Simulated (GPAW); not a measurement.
# CuCl2 (P4/mmm) in GPAW: phonons with PBE

Aim: the phonons of CuCl2 with PBE.

Program: GPAW 26.7.0. These are calculated values, not measurements. Logs are shortened: lines on timing, memory, paths and dates and some standing lists are left out, and cuts for length are marked. The log counts tension as positive stress, the text compression.

## 1. The crystal as given

It takes space group P4/mmm (No. 123, tetragonal). The conventional cell has a = 4.521 Å, b = 4.521 Å, c = 4.318 Å, α = 90.00°, β = 90.00°, γ = 90.00°. Cu (site symmetry 4/mmm) is surrounded by 4 Cl at 2.26 Å. Around Cl (site symmetry mmm) lie 2 Cu at 2.26 Å.

Measurements of this composition are mostly on another form, of space group No. 12.

## 2. Phonons, PBE

The input, run.py:

```python
import json
import numpy as np
from ase import Atoms
from ase.constraints import FixSymmetry
from ase.filters import FrechetCellFilter
from ase.io import read, write
from ase.optimize import BFGS
from phonopy import Phonopy
from phonopy.structure.atoms import PhonopyAtoms
from gpaw import GPAW, PW

atoms = read('POSCAR')

calc = GPAW(mode=PW(600),
            xc='PBE',
            kpts={'size': (4, 4, 5), 'gamma': True},
            occupations={'name': 'fermi-dirac', 'width': 0.05},
            nbands=25,
            convergence={'density': 1e-06, 'eigenstates': 1e-09},
            maxiter=150,
            txt='gpaw.txt')
atoms.calc = calc
atoms.set_constraint(FixSymmetry(atoms))
BFGS(FrechetCellFilter(atoms), trajectory='relax.traj', logfile='-').run(fmax=0.005, steps=40)
atoms.set_constraint()
energy = atoms.get_potential_energy()
forces = atoms.get_forces()
stress = atoms.get_stress()
calc.write('gs.gpw')
write('result.traj', atoms)
print('Cell:', atoms.cell.cellpar().round(4))
print(atoms.get_scaled_positions().round(5))

def force_constants(scale):
    unit = PhonopyAtoms(symbols=atoms.get_chemical_symbols(), cell=atoms.cell[:] * scale**(1 / 3),
                        scaled_positions=atoms.get_scaled_positions())
    ph = Phonopy(unit, supercell_matrix=np.diag([1, 1, 1]), primitive_matrix=np.eye(3), symprec=1e-4)
    ph.generate_displacements(distance=0.02)
    forces = []
    for i, sc in enumerate(ph.supercells_with_displacements):
        a = Atoms(sc.symbols, cell=sc.cell, scaled_positions=sc.scaled_positions, pbc=True)
        c = GPAW(mode=PW(510),
                 xc='PBE',
                 kpts={'size': (4, 4, 5), 'gamma': True},
                 occupations={'name': 'fermi-dirac', 'width': 0.05},
                 nbands=25,
                 convergence={'density': 1e-06, 'eigenstates': 1e-09},
                 maxiter=150,
                 txt=f'disp-{scale:.3f}-{i:02d}.txt')
        a.calc = c
        f = a.get_forces()
        forces.append(f - f.mean(axis=0))
        print(f'displacement {i}: drift', f.mean(axis=0).round(5), flush=True)
    ph.forces = forces
    ph.produce_force_constants()
    ph.symmetrize_force_constants()
    return ph

qpoints = [[0.0, 0.0, 0.0]]
results = {}
for scale in [1.0]:
    ph = force_constants(scale)
    ph.run_qpoints(qpoints)
    nu = ph.qpoints.frequencies * 33.35641  # THz to cm^-1
    results[f'{scale:.3f}'] = nu.tolist()
    for qp, f in zip(qpoints, nu):
        print(scale, np.round(qp, 4), f.round(2))
json.dump(results, open('phonons.json', 'w'))
```

The input, POSCAR:

```
CuCl2
1.0
    4.5206480000      0.0000000000      0.0000000000
    0.0000000000      4.5206480000      0.0000000000
    0.0000000000      0.0000000000      4.3177120000
Cu Cl
1 2
Direct
    0.0000000000      0.0000000000      0.0000000000
    0.0000000000      0.5000000000      0.0000000000
    0.5000000000      0.0000000000      0.0000000000
```

Potentials or basis: GPAW PAW data sets (gpaw-data 1.2.1), pw.

The run is started by

```console
OMP_NUM_THREADS=1 python run.py
```

gpaw.txt:

```text
__  _  _
 | _ |_)|_||  |
 |__||  | ||/\| - 26.7.0

Input parameters:
  mode=PW(ecut=600.0),
  convergence={'density': 1e-06, 'eigenstates': 1e-09},
  kpts=MonkhorstPack(size=(4, 4, 5), gamma=True),
  maxiter=150,
  nbands=25,
  occupations=Occupations(name='fermi-dirac', width=0.05),
  xc=XC(name='PBE')

Diagonalizing LCAO Hamiltonian
Converting LCAO to pw mode
    .----------.
   /|          |
  / |          |
 *  |          |
 |  |          |
 |  .----------.
 | Cl         /
 |/          /
 Cu----Cl---*

Atoms  # Å, Bohr magnetons
|   | symbol |        x |        y |        z |    initial magnetic moments |
|---|--------|----------|----------|----------|-----------------------------|
| 0 |     Cu | 0.000000 | 0.000000 | 0.000000 | ( 0.0000,  0.0000,  0.0000) |
| 1 |     Cl | 0.000000 | 2.260324 | 0.000000 | ( 0.0000,  0.0000,  0.0000) |
| 2 |     Cl | 2.260324 | 0.000000 | 0.000000 | ( 0.0000,  0.0000,  0.0000) |

Unit cell  # Å
| periodic |        x |        y |        z |  lengths |    angles |
|----------|----------|----------|----------|----------|-----------|
|      yes | 4.520648 | 0.000000 | 0.000000 | 4.520648 | 90.000000 |
|      yes | 0.000000 | 4.520648 | 0.000000 | 4.520648 | 90.000000 |
|      yes | 0.000000 | 0.000000 | 4.317712 | 4.317712 | 90.000000 |

Number of symmetries: 16
Symmetry operations  # r_c * U_cc + t_c -> r_c
|    | kind |            matrix            |
|----|------|------------------------------|
|  0 |  E   |  1, 0, 0,  0, 1, 0,  0, 0, 1 |
|  1 |  σ   |  1, 0, 0,  0, 1, 0,  0, 0,-1 |
|  2 |  σ   |  1, 0, 0,  0,-1, 0,  0, 0, 1 |
|  3 |  C2  |  1, 0, 0,  0,-1, 0,  0, 0,-1 |
|  4 |  σ   |  0, 1, 0,  1, 0, 0,  0, 0, 1 |
|  5 |  C2  |  0, 1, 0,  1, 0, 0,  0, 0,-1 |
|  6 |  C4  |  0, 1, 0, -1, 0, 0,  0, 0, 1 |
|  7 |  S4  |  0, 1, 0, -1, 0, 0,  0, 0,-1 |
|  8 |  C4  |  0,-1, 0,  1, 0, 0,  0, 0, 1 |
|  9 |  S4  |  0,-1, 0,  1, 0, 0,  0, 0,-1 |
| 10 |  σ   |  0,-1, 0, -1, 0, 0,  0, 0, 1 |
| 11 |  C2  |  0,-1, 0, -1, 0, 0,  0, 0,-1 |
| 12 |  σ   | -1, 0, 0,  0, 1, 0,  0, 0, 1 |
| 13 |  C2  | -1, 0, 0,  0, 1, 0,  0, 0,-1 |
[... 189 lines left out ...]
|         19 |        11.130 |     0.000 |
|         20 |        11.130 |     0.000 |
|        ... |               |           |
|         24 |        15.224 |     0.000 |

No gap
No difference between direct/indirect transitions

Stress tensor  # eV/Ang^3
|         x |         y |         z |
|-----------|-----------|-----------|
| -0.002936 |  0.000000 |  0.000000 |
|  0.000000 | -0.002936 |  0.000000 |
|  0.000000 |  0.000000 | -0.001225 |

Forces  # eV/Ang
|        x |        y |       z |
|----------|----------|---------|
|  0.00000 |  0.00000 | 0.00000 |  # Cu   0
| -0.00000 | -0.00000 | 0.00000 |  # Cl   1
| -0.00000 | -0.00000 | 0.00000 |  # Cl   2

Interpolating wave functions to new cell
    .----------.
   /|          |
  / |          |
 *  |          |
 |  |          |
 |  .----------.
 | /          /
 |/l         /
 Cu---Cl----*

Atoms  # Å, Bohr magnetons
|   | symbol |        x |        y |        z |    initial magnetic moments |
|---|--------|----------|----------|----------|-----------------------------|
| 0 |     Cu | 0.000000 | 0.000000 | 0.000000 | ( 0.0000,  0.0000,  0.0000) |
| 1 |     Cl | 0.000000 | 2.261254 | 0.000000 | ( 0.0000,  0.0000,  0.0000) |
| 2 |     Cl | 2.261254 | 0.000000 | 0.000000 | ( 0.0000,  0.0000,  0.0000) |

Unit cell  # Å
| periodic |        x |        y |        z |  lengths |    angles |
|----------|----------|----------|----------|----------|-----------|
|      yes | 4.522508 | 0.000000 | 0.000000 | 4.522508 | 90.000000 |
|      yes | 0.000000 | 4.522508 | 0.000000 | 4.522508 | 90.000000 |
|      yes | 0.000000 | 0.000000 | 4.318453 | 4.318453 | 90.000000 |

Number of symmetries: 16
Symmetry operations  # r_c * U_cc + t_c -> r_c
|    | kind |            matrix            |
|----|------|------------------------------|
|  0 |  E   |  1, 0, 0,  0, 1, 0,  0, 0, 1 |
|  1 |  σ   |  1, 0, 0,  0, 1, 0,  0, 0,-1 |
|  2 |  σ   |  1, 0, 0,  0,-1, 0,  0, 0, 1 |
|  3 |  C2  |  1, 0, 0,  0,-1, 0,  0, 0,-1 |
|  4 |  σ   |  0, 1, 0,  1, 0, 0,  0, 0, 1 |
|  5 |  C2  |  0, 1, 0,  1, 0, 0,  0, 0,-1 |
|  6 |  C4  |  0, 1, 0, -1, 0, 0,  0, 0, 1 |
|  7 |  S4  |  0, 1, 0, -1, 0, 0,  0, 0,-1 |
|  8 |  C4  |  0,-1, 0,  1, 0, 0,  0, 0, 1 |
|  9 |  S4  |  0,-1, 0,  1, 0, 0,  0, 0,-1 |
| 10 |  σ   |  0,-1, 0, -1, 0, 0,  0, 0, 1 |
| 11 |  C2  |  0,-1, 0, -1, 0, 0,  0, 0,-1 |
| 12 |  σ   | -1, 0, 0,  0, 1, 0,  0, 0, 1 |
| 13 |  C2  | -1, 0, 0,  0, 1, 0,  0, 0,-1 |
[... 184 lines left out ...]
|         19 |        11.123 |     0.000 |
|         20 |        11.123 |     0.000 |
|        ... |               |           |
|         24 |        15.206 |     0.000 |

No gap
No difference between direct/indirect transitions

Stress tensor  # eV/Ang^3
|         x |         y |         z |
|-----------|-----------|-----------|
| -0.002518 |  0.000000 |  0.000000 |
|  0.000000 | -0.002518 |  0.000000 |
|  0.000000 |  0.000000 | -0.001221 |

Forces  # eV/Ang
|        x |       y |       z |
|----------|---------|---------|
| -0.00000 | 0.00000 | 0.00000 |  # Cu   0
| -0.00000 | 0.00000 | 0.00000 |  # Cl   1
|  0.00000 | 0.00000 | 0.00000 |  # Cl   2
[... 232 lines left out ...]
Stress tensor  # eV/Ang^3
|        x |        y |         z |
|----------|----------|-----------|
| 0.000213 | 0.000000 |  0.000000 |
| 0.000000 | 0.000213 |  0.000000 |
| 0.000000 | 0.000000 | -0.001194 |

Forces  # eV/Ang
|        x |        y |       z |
|----------|----------|---------|
| -0.00000 |  0.00000 | 0.00000 |  # Cu   0
| -0.00000 |  0.00000 | 0.00000 |  # Cl   1
| -0.00000 | -0.00000 | 0.00000 |  # Cl   2

Interpolating wave functions to new cell

         Cl
       Cu   Cl

Atoms  # Å, Bohr magnetons
|   | symbol |         x |        y |         z |    initial magnetic moments |
|---|--------|-----------|----------|-----------|-----------------------------|
| 0 |     Cu |  0.000000 | 0.000000 |  0.000000 | ( 0.0000,  0.0000,  0.0000) |
| 1 |     Cl | -0.000000 | 2.267627 | -0.000000 | ( 0.0000,  0.0000,  0.0000) |
| 2 |     Cl |  2.267627 | 0.000000 |  0.000000 | ( 0.0000,  0.0000,  0.0000) |

Unit cell  # Å
| periodic |         x |         y |         z |  lengths |    angles |
|----------|-----------|-----------|-----------|----------|-----------|
|      yes |  4.535254 |  0.000000 |  0.000000 | 4.535254 | 90.000000 |
|      yes | -0.000000 |  4.535254 | -0.000000 | 4.535254 | 90.000000 |
|      yes |  0.000000 | -0.000000 |  4.325147 | 4.325147 | 90.000000 |

Number of symmetries: 16
Symmetry operations  # r_c * U_cc + t_c -> r_c
|    | kind |            matrix            |
|----|------|------------------------------|
|  0 |  E   |  1, 0, 0,  0, 1, 0,  0, 0, 1 |
|  1 |  σ   |  1, 0, 0,  0, 1, 0,  0, 0,-1 |
|  2 |  σ   |  1, 0, 0,  0,-1, 0,  0, 0, 1 |
|  3 |  C2  |  1, 0, 0,  0,-1, 0,  0, 0,-1 |
|  4 |  σ   |  0, 1, 0,  1, 0, 0,  0, 0, 1 |
|  5 |  C2  |  0, 1, 0,  1, 0, 0,  0, 0,-1 |
|  6 |  C4  |  0, 1, 0, -1, 0, 0,  0, 0, 1 |
|  7 |  S4  |  0, 1, 0, -1, 0, 0,  0, 0,-1 |
|  8 |  C4  |  0,-1, 0,  1, 0, 0,  0, 0, 1 |
|  9 |  S4  |  0,-1, 0,  1, 0, 0,  0, 0,-1 |
| 10 |  σ   |  0,-1, 0, -1, 0, 0,  0, 0, 1 |
| 11 |  C2  |  0,-1, 0, -1, 0, 0,  0, 0,-1 |
| 12 |  σ   | -1, 0, 0,  0, 1, 0,  0, 0, 1 |
| 13 |  C2  | -1, 0, 0,  0, 1, 0,  0, 0,-1 |
[... 420 lines left out ...]
|         10 |        -1.488 |     2.000 |
[... 8 lines left out ...]
|         19 |        10.968 |     0.000 |
|         20 |        10.968 |     0.000 |
|        ... |               |           |
|         24 |        15.038 |     0.000 |

No gap
No difference between direct/indirect transitions

Stress tensor  # eV/Ang^3
|        x |  
[... cut ...]
me:    Chlorine
    Z:       17.0
    valence: 7
    core:    10
    charge:  0.0  # [|e|]
    compensation charges:
      type: gauss
      rc: 0.25  # [Å]
      lmax: 2
    cutoffs:
      filter: 1.40  # [Å]
      core: 1.49  # [Å]
    projectors
    | kind |    occ | energy [eV] | rcut [Å] |
    |------|--------|-------------|----------|
    |   3s |  2.000 |     -20.689 |    0.794 |
    |   3p |  5.000 |      -8.594 |    0.794 |
    |    s |        |       6.523 |    0.794 |
    |    p |        |      18.617 |    0.794 |
    |    d |        |       0.000 |    0.794 |
[... 337 lines left out ...]
|         19 |        10.241 |     0.000 |
|         20 |        10.489 |     0.000 |
|        ... |               |           |
|         24 |        14.463 |     0.000 |

No gap
No difference between direct/indirect transitions

Stress tensor  # eV/Ang^3
|        x |        y |        z |
|----------|----------|----------|
| 0.000364 | 0.000000 | 0.000000 |
| 0.000000 | 0.000364 | 0.000000 |
| 0.000000 | 0.000000 | 0.000006 |

Forces  # eV/Ang
|        x |       y |       z |
|----------|---------|---------|
|  0.00000 | 0.00000 | 0.00000 |  # Cu   0
| -0.00000 | 0.00000 | 0.00000 |  # Cl   1
| -0.00000 | 0.00000 | 0.00000 |  # Cl   2
[... 222 lines left out ...]
|         19 |        10.239 |     0.000 |
|         20 |        10.492 |     0.000 |
|        ... |               |           |
|         24 |        14.465 |     0.000 |

No gap
No difference between direct/indirect transitions

Stress tensor  # eV/Ang^3
|        x |        y |        z |
|----------|----------|----------|
| 0.000060 | 0.000000 | 0.000000 |
| 0.000000 | 0.000060 | 0.000000 |
| 0.000000 | 0.000000 | 0.000013 |

Forces  # eV/Ang
|        x |       y |       z |
|----------|---------|---------|
|  0.00000 | 0.00000 | 0.00000 |  # Cu   0
| -0.00000 | 0.00000 | 0.00000 |  # Cl   1
|  0.00000 | 0.00000 | 0.00000 |  # Cl   2

# Writing to gs.gpw (mode='')
```

Run time: 6.2 min. Hardware: 1 thread of Arm Neoverse V1, shared host; peak memory 0.33 GiB.

What came out:

| Property | Result |
| --- | --- |
| Free energy | -8.2386 eV |
| Relaxed volume | 31.99 Å³/atom |
| Relaxed cell | a = 4.535 Å, b = 4.535 Å, c = 4.667 Å, α = 90.00°, β = 90.00°, γ = 90.00° |
| Space group after relaxing (to 0.05 Å) | P4/mmm (No. 123) |
| Pressure after relaxing | 0.0 GPa |
| Band gap on the k mesh | none (metal or under the smearing width) |
| Highest phonon frequency at Γ | 326 cm⁻¹ |
| Most unstable mode | 92i cm⁻¹ |

Final structure:
```
CELL_PARAMETERS angstrom
4.53493 0.00000 0.00000
0.00000 4.53493 0.00000
0.00000 0.00000 4.66691
ATOMIC_POSITIONS crystal
Cu 0.00000 0.00000 0.00000
Cl 0.00000 0.50000 0.00000
Cl 0.50000 0.00000 0.00000
```

Levels at points of the mesh, in eV from the Fermi level:
```
           k point  band 8  band 9  band 10  band 11  band 12  band 13  band 14  band 15  band 16  band 17
(0.00, 0.00, 0.00)   -1.97   -1.97    -1.79    -1.15    -0.92    -0.92     2.55     5.93     9.13     9.57
(0.50, 0.00, 0.00)   -1.86   -1.83    -1.78    -1.06    -0.78    -0.65     5.72     7.29     7.60     8.64
(0.50, 0.50, 0.00)   -1.60   -1.25    -0.63    -0.63    -0.04     1.49     6.04     7.54     7.69     7.69
```

Phonon frequencies in cm⁻¹ (negative: imaginary):
```tsv
q point	frequencies
(0.000, 0.000, 0.000)	-92 -83 0 0 0 35 35 326 326
```

Caveat: with these Cu and Au data sets, volumes or pressures lay over 1.5 % or 2 GPa off other programs in two to four cells of ten; the cutoff is short for stress and forces, so pressures can be off by a GPa or more; some modes are imaginary; this functional lacks dispersion, which binds the layers, so the pressure and a relaxed spacing across them are unreliable; an odd number of electrons without spin polarisation forces a metal; a magnetic or distorted state may lie lower; the run has no spin polarisation; semilocal functionals often make such compounds metallic where correlation or magnetic order opens a gap, which also shifts bond lengths.
